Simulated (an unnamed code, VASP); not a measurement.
**TiTe in VASP and in the unnamed code**

The input INCAR:

```
ALGO = Normal
EDIFF = 1E-6
ENCUT = 520
GGA = PE
ISIF = 2
ISMEAR = 0
LASPH = T
LCHARG = F
LREAL = F
LWAVE = F
NBANDS = 26
NELM = 100
PREC = Accurate
SIGMA = 0.1
```

Contents of KPOINTS:

```
k-points
0
Gamma
  6 6 4
```

POSCAR

```
TiTe
1.0
    3.8420000000      0.0000000000      0.0000000000
   -1.9210000000      3.3272700000      0.0000000000
    0.0000000000      0.0000000000      6.4030000000
Ti Te
2 2
Direct
    0.0000000000      0.0000000000      0.0000000000
    0.0000000000      0.0000000000      0.5000000000
    0.3333330000      0.6666670000      0.2500000000
    0.6666670000      0.3333330000      0.7500000000
```

Input for the unnamed code:

```yaml
crystal:
  lattice:
    - [3.842, 0.0, 0.0]
    - [-1.921, 3.32727, 0.0]
    - [0.0, 0.0, 6.403]
  atoms:
    - { symbol: Ti, position: [0.0, 0.0, 0.0] }
    - { symbol: Ti, position: [0.0, 0.0, 0.5] }
    - { symbol: Te, position: [0.333333, 0.666667, 0.25] }
    - { symbol: Te, position: [0.666667, 0.333333, 0.75] }
basis:
  ecutwfc: 420
kpoints:
  mp_grid: { grid: [6, 6, 4] }
hamiltonian:
  xc: pbe
scf:
  occupations: { method: gaussian, width: 0.1 }
output:
  forces: true
  stress: true
  eigenvalues: true
```

Alike in both runs: task single point; functional PBE; k mesh 6 × 6 × 4; occupations gaussian, width 0.1 eV; no spin polarisation.

|  | VASP | unnamed code |
| --- | --- | --- |
| version | VASP 6.6.1 | unnamed code |
| potentials or method | VASP PAW PBE potentials, release 64 (Ti_sv, Te) | scalar-relativistic, plane waves, PAW |
| plane-wave cutoff (eV) | 520 | 420 |
| valence electrons in the cell | 36 | 56 |

The unnamed code gave:

```
gap on the k mesh at the Fermi level (eV)       : none
pressure (GPa)                                  : 7.9
largest component of the traceless stress (GPa) : 3.83
```

Problem. Which values does VASP return?

Solution. gap on the k mesh at the Fermi level (eV): none; pressure (GPa): 7.9; largest component of the traceless stress (GPa): 3.84.

A gap of «none» marks a metal or a gap that the smearing closes. The two sets of potentials don't hold the same shells in valence. The unnamed code warned: «structure_snapped_to_symmetry».

The runs have no spin-orbit coupling, so splittings on Te are missing.

Cost of the runs:

- unnamed code: 5.9 s of wall time on 1 thread of an Arm Neoverse N1, started by `dft run input.yaml --threads 1 --pin off --max-ram 2560MiB --backend cpu --events-out ev --progress --plain --runs-dir out`.

Each run was timed once on a shared host, so it is rough. A time includes anything else that the run computed. The unnamed code was a development build. These times show the scale of the cost.
